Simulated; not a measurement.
# CrN (P1): convergence with xc grid

Aim: find how far xc grid must go before the results for CrN settle, at r2SCAN. This setting moves, with any that are tied to it; all else stays.

All numbers are computed with an electronic-structure code; they aren't measurements. Logs are shortened: lines on timing, memory, paths and dates and some standing lists are left out, and cuts for length are marked.

## 1. The cell of the first run

The typed cell holds 2 atoms: a = 2.672 Å, b = 2.672 Å, c = 2.579 Å, α = 90.00°, β = 90.00°, γ = 120.00°.

The cell comes from a database or a generator and needn't be the stable form of this composition.

The cell isn't the ideal one: atoms moved at random, drawn with an rms of 0.05 Å.

## 2. With xc grid 1

Input file input.yaml:

```yaml
crystal:
  lattice:
    - [2.6717856673, 0.0, 0.0]
    - [-1.3358928337, 2.3138342614, 0.0]
    - [0.0, 0.0, 2.57894308]
  atoms:
    - { symbol: Cr, position: [0.67117, 0.334628, 0.500601], spin: 3.0 }
    - { symbol: "N", position: [0.331342, 0.686713, 0.013401] }
hamiltonian:
  xc: r2scan
  pseudopotentials: { kind: paw }
magnetization:
  spin_polarized: true
kpoints:
  mp_grid: { grid: [8, 8, 7] }
scf:
  occupations: { method: methfessel_paxton, width: 0.05 }
output:
  forces: true
  stress: true
  eigenvalues: true
basis:
  xc_grid: 1
```

Potentials or basis: built-in PAW.

The run is started by

```console
$ dft run input.yaml --threads 2 --pin off --max-ram 5632MiB --backend cpu --events-out ev --progress --plain --runs-dir out
```

Run time: 34 s. Hardware: 2 threads of Arm Neoverse V2, shared host; peak memory 0.43 GiB.

Results:

- Free energy: -3768.4691 eV
- Pressure: -1.2 GPa
- Largest force: 0.940 eV/Å
- Band gap on the k mesh: none (metal or under the smearing width)
- Net moment: 0.12 μB per cell
- Absolute moment: 0.19 μB per cell
- Site moments: Cr +0.14; N -0.03 μB

## 3. With xc grid 2

Edit input.yaml of step 2 so:

```diff
@@ -22,2 +22,2 @@
 basis:
-  xc_grid: 1
+  xc_grid: 2
```

Potentials or basis: built-in PAW.

The run is started by

```console
$ dft run input.yaml --threads 2 --pin off --max-ram 5632MiB --backend cpu --events-out ev --progress --plain --runs-dir out
```

Run time: 33 s. Hardware: 2 threads of Arm Neoverse V2, shared host; peak memory 0.44 GiB.

What came out:

```yaml
Free_energy: -3768.4694 eV
Pressure: -1.2 GPa
Largest_force: 0.929 eV/Å
Band_gap_on_the_k_mesh: none (metal or under the smearing width)
Net_moment: 0.12 μB per cell
Absolute_moment: 0.19 μB per cell
Site_moments: Cr +0.14; N -0.03 μB
```

## 4. With xc grid 3

Edit input.yaml of step 3 so:

```diff
@@ -22,2 +22,2 @@
 basis:
-  xc_grid: 2
+  xc_grid: 3
```

The run is started by

```console
$ dft run input.yaml --threads 2 --pin off --max-ram 5632MiB --backend cpu --events-out ev --progress --plain --runs-dir out
```

It took 34 s on 2 threads of Arm Neoverse V2, shared host; peak memory 0.44 GiB.

It converged, with:

- Free energy: -3768.4693 eV
- Pressure: -1.2 GPa
- Largest force: 0.929 eV/Å
- Band gap on the k mesh: none (metal or under the smearing width)
- Net moment: 0.12 μB per cell
- Absolute moment: 0.19 μB per cell
- Site moments: Cr +0.14; N -0.03 μB

## 5. With xc grid 4

Edit input.yaml of step 4 so:

```diff
@@ -22,2 +22,2 @@
 basis:
-  xc_grid: 3
+  xc_grid: 4
```

The run is started by

```console
$ dft run input.yaml --threads 2 --pin off --max-ram 5632MiB --backend cpu --events-out ev --progress --plain --runs-dir out
```

Wall time 35 s (2 threads of Arm Neoverse V2, shared host); peak memory 0.46 GiB.

It converged, with:

- Free energy: -3768.4692 eV
- Pressure: -1.2 GPa
- Largest force: 0.929 eV/Å
- Band gap on the k mesh: none (metal or under the smearing width)
- Net moment: 0.12 μB per cell
- Absolute moment: 0.19 μB per cell
- Site moments: Cr +0.14; N -0.03 μB

## 6. With xc grid 5

Edit input.yaml of step 5 so:

```diff
@@ -22,2 +22,2 @@
 basis:
-  xc_grid: 4
+  xc_grid: 5
```

Potentials or basis: built-in PAW.

The run is started by

```console
$ dft run input.yaml --threads 2 --pin off --max-ram 5632MiB --backend cpu --events-out ev --progress --plain --runs-dir out
```

The log of the run:

```text
Warning: RAYON_NUM_THREADS=2 ignored (pool sized by the plan → 2); use --threads N
Engine: dft, aarch64-unknown-linux-gnu
Pseudopotentials: kind: paw
Pseudopotential: Cr, paw, valence charge 14, recommended cutoff 500 eV (meta_gga), Cr.paw
Pseudopotential: N, paw, valence charge 5, recommended cutoff 500 eV (meta_gga), N.paw
Functional definition: r2SCAN
  parameter k0 = 0.174
  parameter k1 = 0.065
  parameter a1 = 4.9479
  exchange = r2scan_x(k0 = k0, k1 = k1, a1 = a1)
  correlation = r2scan_c
Crystal: 2 atoms, lattice volume = 15.943 Å³
Basis set: ecut = 500 eV, 405 PW (Γ), exchange–correlation on 100×100×100 points (125 copies of the dense FFT grid, shifted against one another)
Bands: 15, of which v1, the nominal top of the filled ones, is band 10 counted from 1 (9 counted from 0)
Symmetry: 1 space group operations
Space group: P1 (ITA 1), of the structure as read, at distance tolerance 2.5e-5 Å
Magnetic group: BNS 1.1 (UNI 1), of the structure as read, at distance tolerance 2.5e-5 Å
k-points: 226 of 448 (time reversal used)
Non-local potential: Cr, projectors of the file, l = 0: 3, l = 1: 2, l = 2: 3, l = 3: 1
Non-local potential: N, projectors of the file, l = 0: 2, l = 1: 2, l = 2: 1
PAW form: soft (Blöchl's): semilocal exchange-correlation on the pseudo side does not see the compensation charge
PAW frozen core: Cr, regenerated for the run's functional (the file was generated under x = pbe(κ = 0.804, μ = 0.2195149727645171), c = pbe(β = 0.06672455060314922))
PAW frozen core: N, regenerated for the run's functional (the file was generated under x = pbe(κ = 0.804, μ = 0.2195149727645171), c = pbe(β = 0.06672455060314922))
PAW one-centre angular grid: Cr, 590 points (default); XC on 160 Gauss nodes
PAW one-centre angular grid: N, 302 points (default); XC on 160 Gauss nodes
Initial density: superposition of atomic densities (chi_scale 0.1, normalization cell, long waves kept (reshape's long-wave potential 0.00 eV rms))
Starting moments: Σ|m| = 3 μB on 1 of 2 sites
Initial wavefunctions: pseudopotential atomic-orbital guess
Functional: x = r2scan, c = r2scan; τ floored in thin density (d = 2e-4 eV/Å³)
SCF iter   1: F=—  HF=-3768.834016 eV  |F-HF|=—  |Δ(HF+E_count)|=         —  Δρ=1.17e-1 (↑1.17e-1 ↓7.77e-2)  dr2=4.75e0  dr2_τ=1.33e-1  dr2_m=4.09e-1  M=1.875 μB ∫|m|=2.174 μB  β_m=0.80  ethr=3.10e-3  ⟨swp⟩=4.4  Hψ=29788  notcnv=0
Mixer restart at iter 1: flushing history
preconditioner: auto → none  [metal: Δε(μ)=0.005 eV  Ē_g=14.092 eV  σ=0.050 eV  W_gap=0.06  n_scr=8 (ndim 8)  ℏωp=30.8 eV  f_vac=0.000  D(μ)=3.39/eV (n_scr^D=70)  sad-step TF]
SCF iter   2: F=—  HF=-3768.099633 eV  |F-HF|=—  |Δ(HF+E_count)|=   7.34e-1  Δρ=5.40e-2 (↑5.40e-2 ↓4.15e-2)  dr2=1.29e0  dr2_τ=9.89e-3  dr2_m=6.05e-2  M=1.617 μB ∫|m|=2.051 μB  β_m=1.00  ethr=3.10e-3  ⟨swp⟩=2.7  Hψ=15495  notcnv=0  defer=468  κ⁻¹=1.0e0(r=1)
SCF iter   3: F=—  HF=-3767.882789 eV  |F-HF|=—  |Δ(HF+E_count)|=   2.17e-1  Δρ=2.42e-2 (↑2.14e-2 ↓2.42e-2)  dr2=8.54e-2  dr2_τ=5.01e-3  dr2_m=2.46e-2  M=1.202 μB ∫|m|=1.823 μB  β_m=1.00  ethr=3.10e-3  ⟨swp⟩=2.9  Hψ=14974  notcnv=0  defer=485  κ⁻¹=5.9e-2(r=2)
[... 20 lines left out ...]
SCF iter  20: F=—  HF=-3768.469213 eV  |F-HF|=—  |Δ(HF+E_count)|=   1.92e-6  S|Δr|=    0.00e0  Δρ=1.32e-5 (↑5.50e-6 ↓1.32e-5)  dr2=9.27e-9  dr2_τ=5.76e-10  dr2_m=5.56e-9  M=0.123 μB ∫|m|=0.188 μB  β_m=1.20  ethr=5.06e-11  ⟨swp⟩=5.5  Hψ=28757  notcnv=0  κ⁻¹=7.0e-5(r=8)
SCF iter  21: F=—  HF=-3768.469214 eV  |F-HF|=—  |Δ(HF+E_count)|=   1.25e-7  S|Δr|=    0.00e0  Δρ=7.80e-6 (↑6.85e-6 ↓7.80e-6)  dr2=1.66e-9  dr2_τ=2.68e-10  dr2_m=5.86e-9  M=0.123 μB ∫|m|=0.187 μB  β_m=1.20  ethr=4.88e-11  ⟨swp⟩=3.6  Hψ=17625  notcnv=0  κ⁻¹=2.6e-4(r=8)
iter 22 did not close the SCF: its close was put off for a magnetic moment that had not settled (scf_convergence_deferred on its scf_iter line)
SCF iter  22: F=-3768.469214 eV  HF=-3768.469214 eV  |F-HF|=4.44e-8  |Δ(HF+E_count)|=   3.16e-7  S|Δr|=    0.00e0  Δρ=4.52e-6 (↑2.24e-6 ↓4.52e-6)  dr2=7.17e-10  dr2_τ=8.09e-11  dr2_m=1.01e-9  M=0.123 μB ∫|m|=0.188 μB  β_m=1.20  ethr=8.75e-12  ⟨swp⟩=5.0  Hψ=26658  notcnv=0  κ⁻¹=2.5e-4(r=8)
SCF iter  23: F=-3768.469214 eV  HF=-3768.469214 eV  |F-HF|=6.42e-9  |Δ(HF+E_count)|=   7.10e-8  S|Δr|=    0.00e0  Δρ=9.10e-7 (↑7.34e-7 ↓9.10e-7)  dr2=8.69e-11  dr2_τ=4.59e-12  dr2_m=3.97e-11  M=0.123 μB ∫|m|=0.189 μB  ethr=3.77e-12  ⟨swp⟩=1.0  Hψ=20979  notcnv=0
SCF 1 converged in 23 iterations: F = -3768.469214 eV  dr2 = 8.69e-11
this state was not tested for a lower state beside it, because cold or Methfessel-Paxton smearing, or corrected tetrahedra, fill the levels in a way that the test cannot read (fill_not_monotonic; see scf.lower_state_search)
SCF converged after 23 iterations
Magnetization: 0.1234 μB (9.5617 up, 9.4383 down)
Absolute magnetization: 0.1888 μB (∫|ρ↑−ρ↓|, with the PAW one-centre terms)
Spin contamination: 0.0018 ħ² per cell (⟨S²⟩ above its minimum at these occupations)
Per-site moments (μB) at R_I (Å): [(0.13556990828927537, 0.8070672780995963), (-0.02904003832631482, 0.8070672780995963)]
Free energy (F): -3768.469214 eV
Harris-Foulkes:  -3768.469214 eV  (|F-HF|=6.42e-9)
Internal energy: -3768.469409 eV  (E = F + TS)
E sigma→0 (E₀):  -3768.469263 eV
Entropy (-TS):   0.000195 eV (0.098 meV/atom)
Fermi energy:    19.770400 eV
Step filling:    the computed levels leave a gap of 0.0041 eV = 0.1 smearing widths at the electron count; against every level under it full and every level over it empty, smearing changes F+E_penalty+E_count by +0.064 meV and its σ→0 estimate by +0.015 meV
--- Per-component energies (eV) ---
  E_band       = -129.647871
  E_kinetic    = 477.478934
  E_local      = -1302.789210  (includes V_loc(G=0)·N_el)
  E_nonlocal   = 123.732018
  E_hartree    = 553.232837
  E_xc         = -198.456942
  E_vxc        = -286.255340  (∫ρ·V_xc dr)
  E_paw        = -1330.744095  (= ΣΔE_a)
  E_vpaw       = -265.627376  (= ΣTr[D̂ρ^β])
  E_aug_tail   = 0.000247  (compensation charges beyond the density's cutoff)
  E_vtau       = 17.347044  (kinetic-family band-sum trace: ∫τ·v_τ [+ j·A + Jᵃ·Aᵃ] dr)
  E_ewald      = -2090.621307
  E_core_change = -0.301892  (= ΣΔE_core)
  E_smearing   = 0.000195  (= −TS)
  E_closure    = -0.000000  (closes the sum)
  Σ components = -3768.469214   (vs F -3768.469214, Δ=0.00e0)
--- Forces (eV/Å), atoms counted from 1 ---
  atom   1  Cr    -0.55677541     0.60247883     0.43542548
  atom   2  N      0.55676921    -0.60247711    -0.43542507
  max |Σ_I F_I| component: 6.20e-6 eV/Å
--- Stress (GPa, compression-positive) ---
       -2.637483       0.065014      -0.701676
        0.065007      -2.237974       0.813030
       -0.701664       0.813041       1.414072
  P = ⅓ Tr σ = -1.1538 GPa (-11.538 kbar)
--- Band table (eV; the first three rows and the last of 452) ---
  k-point 0 ↑: bands = ["-56.0576", "-26.1379", "-25.8828", "-25.8381", "-0.1217", "14.7164", "14.8374", "15.4424", "16.9953", "19.8262", "19.9214", "21.8680", "22.3141", "26.0596", "35.9867"]
  k-point 1 ↑: bands = ["-56.0462", "-26.2382", "-25.8734", "-25.8295", "0.2496", "14.0869", "14.9552", "14.9758", "17.7765", "19.1438", "19.4069", "22.2551", "22.2866", "26.6681", "36.5034"]
  k-point 2 ↑: bands = ["-56.0205", "-26.4596", "-25.8522", "-25.8102", "1.2093", "11.8024", "15.1877", "15.5134", "18.3118", "18.5324", "19.1482", "21.8162", "22.3985", "28.0683", "35.5086"]
  k-point 225 ↓: bands = ["-55.7052", "-26.2971", "-26.0340", "-25.7379", "3.0241", "11.3253", "12.3360", "13.5388", "18.5562", "20.7703", "20.8711", "22.2492", "24.0791", "28.5031", "32.7676"]
```

It took 36 s on 2 threads of Arm Neoverse V2, shared host; peak memory 0.5 GiB.

What came out:

```
Free energy            : -3768.4692 eV
Pressure               : -1.2 GPa
Largest force          : 0.929 eV/Å
Band gap on the k mesh : none (metal or under the smearing width)
Net moment             : 0.12 μB per cell
Absolute moment        : 0.19 μB per cell
Site moments           : Cr +0.14; N -0.03 μB
```

## 7. Result

```
xc grid  energy less the tightest run, at zero smearing (meV/atom)  largest force (eV/Å)  SCF cycles  CPU time (s)  peak memory (GiB)
      1                                                       0.07                 0.940          23            66               0.43
      2                                                      -0.07                 0.929          23            64               0.44
      3                                                      -0.02                 0.929          23            65               0.44
      4                                                       0.00                 0.929          23            68               0.46
      5                                                       0.00                 0.929          23            70                0.5
```

Against the tightest run, the energy stays within 1 meV/atom from 1 on; the largest force stays within 0.005 eV/Å from 2 on. The tightest run that finished is the yardstick and may itself not be fully converged.

Caveats: the magnetic or orbital state may not be the lowest; the PAW data sets come from PBE, with cores solved anew for the run's functional, which leaves a small shift of forces and pressure; the starting moments weren't kept.
